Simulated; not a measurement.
Molecular dynamics on a 2×1×1 supercell (16 atoms) of ZnGaNO (Pmc2_1), relaxed with r2SCAN. Forces come from PBEsol: a Langevin thermostat at fixed volume, 1300 K, steps of 1.5 fs. Computed, non-magnetic; the trajectory is short and the cell small, so nothing here is a converged average.

```yaml
crystal:
  lattice:
    - [6.4538838927, 0.0, 0.0]
    - [0.0, 5.540766219, 0.0]
    - [0.0, 0.0, 5.2296242961]
  atoms:
    - { symbol: Zn, position: [0.25, 0.1749431111, 0.4905283895] }
    - { symbol: Zn, position: [0.25, 0.8250568889, 0.9905283895] }
    - { symbol: Ga, position: [0.0, 0.3482126605, 0.0067260416] }
    - { symbol: Ga, position: [0.0, 0.6517873395, 0.5067260416] }
    - { symbol: "N", position: [0.0, 0.3367708346, 0.3672230891] }
    - { symbol: "N", position: [0.0, 0.6632291654, 0.8672230891] }
    - { symbol: O, position: [0.25, 0.1804696353, 0.8895184798] }
    - { symbol: O, position: [0.25, 0.8195303647, 0.3895184798] }
    - { symbol: Zn, position: [0.75, 0.1749431111, 0.4905283895] }
    - { symbol: Zn, position: [0.75, 0.8250568889, 0.9905283895] }
    - { symbol: Ga, position: [0.5, 0.3482126605, 0.0067260416] }
    - { symbol: Ga, position: [0.5, 0.6517873395, 0.5067260416] }
    - { symbol: "N", position: [0.5, 0.3367708346, 0.3672230891] }
    - { symbol: "N", position: [0.5, 0.6632291654, 0.8672230891] }
    - { symbol: O, position: [0.75, 0.1804696353, 0.8895184798] }
    - { symbol: O, position: [0.75, 0.8195303647, 0.3895184798] }
kpoints:
  mp_grid: { grid: [2, 2, 4] }
hamiltonian:
  xc: pbesol
scf:
  occupations: { method: fermi_dirac, width: 0.112 }
md:
  ensemble: nvt_langevin
  temperature: 1300
  timestep: 1.5
  n_steps: 30
  initial_velocities: maxwell_boltzmann
  seed: 3257
```

Run as `dft run input.yaml --threads 4 --pin off --max-ram 4608MiB --backend cpu --events-out ev --progress --plain --runs-dir out`. Wall time 3.7 min on 4 threads of Arm Neoverse N1 (shared host); peak host memory 0.78 GiB.

Question: How do temperature and energy develop?

Answer: The temperature starts at 1219 K, is lowest at step 12 (552 K, 18 fs) and ends at 630 K. The thermostat hasn't had time to restore it. The atoms start on their lattice sites with kinetic energy alone, so much of it first passes into potential energy. By the last step the atoms have moved 0.16 Å in the root mean square, the drift of the whole cell taken out, 0.26 Å at most.
```csv
step,t (fs),T (K),free energy F from step 0 (meV/atom),kinetic energy (meV/atom),largest force (eV/Å)
0,0,1219,0.0,157.5,0.14
1,1.5,1230,2.0,159.0,0.48
2,3,1248,7.5,161.3,0.89
3,4.5,1062,15.7,137.3,1.29
4,6,966,25.1,124.9,1.63
5,7.5,944,35.3,122.1,1.92
6,9,858,45.6,110.9,2.14
7,10.5,831,55.5,107.5,2.22
8,12,769,64.8,99.4,2.37
9,13.5,747,72.5,96.5,2.44
10,15,714,79.5,92.3,2.45
11,16.5,594,85.9,76.7,2.42
12,18,552,91.3,71.3,2.44
13,19.5,556,95.4,71.9,2.62
14,21,600,96.9,77.5,2.82
15,22.5,603,96.4,77.9,2.97
16,24,574,95.1,74.2,3.14
17,25.5,563,92.9,72.8,3.12
18,27,594,89.6,76.8,2.88
19,28.5,635,85.8,82.1,2.40
20,30,700,82.2,90.5,2.50
21,31.5,727,80.0,93.9,2.60
22,33,783,79.7,101.2,2.64
23,34.5,714,81.6,92.3,2.62
24,36,656,84.6,84.8,2.57
25,37.5,662,87.8,85.5,2.73
26,39,730,90.7,94.4,3.02
27,40.5,654,93.7,84.6,3.26
28,42,701,97.3,90.5,3.38
29,43.5,652,100.7,84.3,3.33
30,45,630,103.9,81.4,3.18
```

Positions (Å) and forces (eV/Å) at step 30:
```
Zn   1.785   1.148   2.446    -2.785  -1.326   0.768
Zn   1.623   4.689   5.260    -0.958  -0.457  -0.012
Ga   0.012   1.892   0.056    -0.768   1.080   0.064
Ga   0.157   3.538   2.774    -0.365   1.378  -0.552
N   -0.076   1.918   1.940     1.824  -0.532   0.005
N   -0.010   3.683   4.611    -0.364   0.142   0.340
O    1.557   1.081   4.715     1.585  -1.158  -0.864
O    1.636   4.597   2.095     0.858   0.031  -0.201
Zn   4.816   0.952   2.352     0.796  -0.083   1.318
Zn   4.687   4.452   5.196     0.991   0.329  -0.368
Ga   3.261   1.931  -0.067     0.395  -1.549   0.087
Ga   3.420   3.623   2.674    -0.780   0.351  -1.465
N    3.300   1.870   1.786     0.505   1.800   0.551
N    3.018   3.581   4.477     1.442   1.603  -0.078
O    4.975   0.906   4.604    -1.663   0.312   0.031
O    4.947   4.655   1.981    -0.715  -1.923   0.375
```
